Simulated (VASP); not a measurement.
# BP (F-43m) in VASP: a series of runs

One crystal, BP, is run at these levels: r2SCAN; tasks: single point.

All numbers are computed with VASP 6.6.1; they aren't measurements. Logs are shortened: lines on timing, memory, paths and dates and some standing lists are left out, and cuts for length are marked.

## 1. The crystal as given

Symmetry: F-43m, No. 216, cubic system. Conventional cell: a = 4.538 Å, b = 4.538 Å, c = 4.538 Å, α = 90.00°, β = 90.00°, γ = 90.00°. P (site symmetry -43m) is surrounded by 4 B at 1.97 Å. B (site symmetry -43m) has 4 P at 1.97 Å as nearest neighbours.

## 2. Single point, r2SCAN

Input file INCAR:

```
SYSTEM = BP
PREC = Accurate
ENCUT = 460
EDIFF = 1E-7
ISMEAR = 0
SIGMA = 0.5
LREAL = .FALSE.
LASPH = .TRUE.
NELM = 100
ALGO = Normal
ISIF = 2
LWAVE = .FALSE.
LCHARG = .FALSE.
METAGGA = R2SCAN
LMIXTAU = .TRUE.
ADDGRID = .FALSE.
```

Input file KPOINTS:

```
regular mesh
0
G
  5 5 5
  0 0 0
```

Input file POSCAR:

```
BP
1.0
    0.0000000000      2.2690000000      2.2690000000
    2.2690000000      0.0000000000      2.2690000000
    2.2690000000      2.2690000000      0.0000000000
P B
1 1
Direct
    0.7505190000      0.7644060000      0.7695830000
   -0.0083380000     -0.0190460000     -0.0237920000
```

Potentials or basis: VASP PAW PBE potentials, release 64 (P, B).

The run is started by

```
> cat potpaw_PBE.64/P/POTCAR potpaw_PBE.64/B/POTCAR > POTCAR
> mpirun -np 1 vasp_std > vasp.out
```

OUTCAR:

```text
SYSTEM = BP
   PREC = Accurate
   ENCUT = 460
   EDIFF = 1E-7
   ISMEAR = 0
   LREAL = .FALSE.
   LASPH = .TRUE.
   NELM = 100
   ISIF = 2
   METAGGA = R2SCAN

 Found     63 irreducible k-points:

 Following reciprocal coordinates:
            Coordinates               Weight
  0.000000  0.000000  0.000000      1.000000
  0.200000  0.000000  0.000000      2.000000
  0.000000  0.200000  0.000000      2.000000
  0.000000  0.000000  0.200000      2.000000
  0.200000  0.200000  0.200000      2.000000
  0.400000  0.000000  0.000000      2.000000
   k-points           NKPTS =     63   k-points in BZ     NKDIM =     63   number of bands    NBANDS=      8
   number of dos      NEDOS =    301   number of ions     NIONS =      2
   total plane-waves  NPLWV =  13824
   dimension x,y,z NGX =    24 NGY =   24 NGZ =   24
   dimension x,y,z NGXF=    48 NGYF=   48 NGZF=   48
   ions per type =               1   1
   NGX,Y,Z   is equivalent  to a cutoff of  12.43, 12.43, 12.43 a.u.
   NGXF,Y,Z  is equivalent  to a cutoff of  24.87, 24.87, 24.87 a.u.
 SYSTEM =  BP
   PREC   = accura    normal or accurate (medium, high low for compatibility)
   ISTART =      0    job   : 0-new  1-cont  2-samecut
   ICHARG =      2    charge: 1-file 2-atom 10-const
   ISPIN  =      1    spin polarized calculation?
   LNONCOLLINEAR =      F non collinear calculations
   LSORBIT =      F    spin-orbit coupling
   LASPH  =      T    aspherical Exc in radial PAW
   ENCUT  =  460.0 eV  33.81 Ry    5.81 a.u.   5.61  5.61  5.61*2*pi/ulx,y,z
   NELM   =    100;   NELMIN=  2; NELMDL= -5     # of ELM steps
   EDIFF  = 0.1E-06   stopping-criterion for ELM
   LREAL  =      F    real-space projection
   EDIFFG = 0.1E-05   stopping-criterion for IOM
   NSW    =      0    number of steps for IOM
   IBRION =     -1    ionic relax: 0-MD 1-quasi-New 2-CG
   NFREE  =      0    steps in history (QN), initial steepest desc. (CG)
   ISIF   =      2    stress and relaxation
   ISYM   =      2    0-nonsym 1-usesym 2-fastsym
   POTIM  = 0.5000    time-step for ionic-motion
   TEBEG  =    0.0;   TEEND  =   0.0 temperature during run
   PSTRESS=    0.0 pullay stress
   NELECT =       8.0000    total number of electrons
   NUPDOWN=      -1.0000    fix difference up-down
   EMIN   =  10.00;   EMAX   =-10.00  energy-range for DOS
   EFERMI =   0.00;   METHOD = LEGACY
   ISMEAR =     0;   SIGMA  =   0.50  broadening in eV -4-tet -1-fermi 0-gaus
   EFERMI_NEDOS =   21; number of points for ismear=-14 and -15
   IALGO  =     38    algorithm
   IMIX   =      4    mixing-type and parameters
     AMIX     =   0.40;   BMIX     =  1.00
     AMIX_MAG =   1.60;   BMIX_MAG =  1.00
  volume/ion in A,a.u.               =      11.68        78.83
  Fermi-wavevector in a.u.,A,eV,Ry     =   1.145320  2.164342 17.847562  1.311759
  Thomas-Fermi vector in A             =   2.282009
   LORBIT       =      0    0 simple, 1 ext, 2 COOP (PROOUT), +10 PAW based schemes
   METAGGA = R2SCAN    functional components
   LHFCALC =     F    Hartree Fock is set to
   AEXX    =    0.0000 exact exchange contribution
   IVDW    =     0    specifies the selected vdW correction
   LEPSILON=     F    determine dielectric tensor
   LRPA    =     F    only Hartree local field effects (RPA)
 non-spin polarized calculation
 Gauss-broadening in eV      SIGMA  =   0.50
  energy-cutoff  :      460.00
  volume of cell :       23.36
 maximum number of plane-waves:       531
   NGX = 11   NGY = 11   NGZ = 11

 number of electron       8.0000000 magnetization

 Free energy of the ion-electron system (eV)
  ---------------------------------------------------
  ext. energy  EPLUGINS =         0.00000000
  ---------------------------------------------------
  free energy    TOTEN  =       -16.62079008 eV

  energy without entropy =      -16.60268026  energy(sigma->0) =      -16.61173517

 E-fermi :   8.1903     XC(G=0): -11.5043

 val. band max:        8.1877794881   @ k =   0.0000   0.0000   0.0000
 cond. band min:       8.4368513577   @ k =   0.0000   0.4000   0.4000
 fundamental gap:      0.2490718696
 Fermi energy:         8.1902507893

 k-point     1 :       0.0000    0.0000    0.0000
  band No.  band energies     occupation
      1      -8.9439      2.00000
      2       5.3670      2.00000
      3       8.1878      1.00558
      4       8.8510      0.06165
      5       9.9362      0.00000
      6      10.2677      0.00000
      7      12.5159      0.00000
      8      15.1773      0.00000

 k-point     2 :       0.2000    0.0000    0.0000
  band No.  band energies     occupation
      1      -8.2049      2.00000
      2       3.2861      2.00000
      3       5.5851      2.00000
      4       7.6173      1.89489
      5      10.9828      0.00000
      6      11.2020      0.00000
      7      13.7667      0.00000
      8      16.9419      0.00000

 k-point     3 :       0.0000    0.2000    0.0000
  band No.  band energies     occupation
      1      -8.2095      2.00000
      2       3.5470      2.00000
      3       5.3602      2.00000
      4       7.4739      1.95724
      5      10.8632      0.00000
      6      11.3866      0.00000
      7      13.6243      0.00000
      8      16.9445      0.00000

 k-point     4 :       0.0000    0.0000    0.2000
  band No.  band energies     occupation
      1      -8.2113      2.00000
      2       3.6401      2.00000
      3       5.3310      2.00000
      4       7.3505      1.98245
      5      10.9241      0.00000
      6      11.3702      0.00000
      7      13.5552      0.00000
      8      16.9505      0.00000

 k-point     5 :       0.2000    0.2000    0.2000
  band No.  band energies     occupation
      1      -8.1856      2.00000
      2       2.5302      2.00000
      3       6.7000      1.99998
      4       7.1328      1.99722
      5      12.0545      0.00000
      6      12.2175      0.00000
      7      12.6346      0.00000
      8      16.7593      0.00000

 k-point     6 :       0.4000    0.0000    0.0000
  band No.  band energies     occupation
      1      -6.2437      2.00000
      2      -1.0273      2.00000
      3       4.5936      2.00000
      4       6.8202      1.99989
      5      10.7883      0.00000
      6      11.1901      0.00000
      7      14.0255      0.00000
      8      18.0896      0.00000

 [... further k-points ...]

------------------------ aborting loop because EDIFF is reached ----------------------------------------

  FORCE on cell =-STRESS in cart. coord.  units (eV):
  Direction    XX          YY          ZZ          XY          YZ          ZX
  --------------------------------------------------------------------------------------
  -------------------------------------------------------------------------------------
  Total        0.6776904      0.9263958      1.0075290      1.4573980      1.7812002      1.5117084
  in kB       46.4738259     63.5292436     69.0930975     99.9436640    122.1489755    103.6680991
  external PRESSURE =      59.6987224 kB  Pullay stress =       0.0000000 kB

 VOLUME and BASIS-vectors are now :
 -----------------------------------------------------------------------------
  energy-cutoff  :      460.00
  volume of cell :       23.36
      direct lattice vectors                 reciprocal lattice vectors
     0.000000000  2.269000000  2.269000000    -0.220361393  0.220361393  0.220361393
     2.269000000  0.000000000  2.269000000     0.220361393 -0.220361393  0.220361393
     2.269000000  2.269000000  0.000000000     0.220361393  0.220361393 -0.220361393

 POSITION                                       TOTAL-FORCE (eV/Angst)
 -----------------------------------------------------------------------------------
      3.48062      3.44911      3.43736        -3.966596     -3.331179     -3.153486
      4.44080      4.46510      4.47587         3.966596      3.331179      3.153486
 -----------------------------------------------------------------------------------
    total drift:                                0.000138      0.000146      0.000123

  FREE ENERGIE OF THE ION-ELECTRON SYSTEM (eV)
  ---------------------------------------------------
  free  energy   TOTEN  =       -16.6207900849 eV

  energy  without entropy=      -16.6026802557  energy(sigma->0) =      -16.61173517
```

It took 23 s on 1 thread of Intel Xeon 6975P-C (Granite Rapids), shared host; peak memory 0.14 GiB.

The run converged, but some of its settings lie outside the range that counts as converged, so its numbers aren't taken as properties of the crystal.

What came out:

| Property | Result |
| --- | --- |
| Free energy | -16.6208 eV |
| Pressure | 6.0 GPa |
| Largest force | 6.064 eV/Å |
| Band gap on the k mesh | none (metal or under the smearing width) |

Caveat: the k mesh is coarse (spacing up to 0.48 Å⁻¹), so the values aren't converged; the PAW data sets were made with another functional, which shifts forces and pressure a little.

## 3. Single point, r2SCAN

Edit INCAR of step 2 so:

```diff
@@ -5,3 +5,3 @@
 ISMEAR = 0
-SIGMA = 0.5
+SIGMA = 0.2
 LREAL = .FALSE.
```

KPOINTS is that of step 2.

Input file POSCAR:

```
BP
1.0
    0.0000000000      2.2690000000      2.2690000000
    2.2690000000      0.0000000000      2.2690000000
    2.2690000000      2.2690000000      0.0000000000
P B
1 1
Direct
    0.7500000000      0.7500000000      0.7500000000
    0.0000000000      0.0000000000      0.0000000000
```

Potentials or basis: VASP PAW PBE potentials, release 64 (P, B).

The run is started by

```
> cat potpaw_PBE.64/P/POTCAR potpaw_PBE.64/B/POTCAR > POTCAR
> mpirun -np 1 vasp_std > vasp.out
```

Run time: 8.8 s. Hardware: 1 thread of Intel Xeon 6975P-C (Granite Rapids), shared host; peak memory 0.13 GiB.

These settings aren't checked as converged: the numbers below hold their error.

What came out:

```yaml
Free_energy: -17.2578 eV
Pressure: -0.3 GPa
Band_gap_on_the_k_mesh: 1.44 eV, indirect (least direct gap 3.64 eV)
```

Caveat: the k mesh is coarse (spacing up to 0.48 Å⁻¹), so the values aren't converged; the PAW data sets were made with another functional, which shifts forces and pressure a little; an odd mesh through Γ misses points on the zone boundary, where band edges often lie.
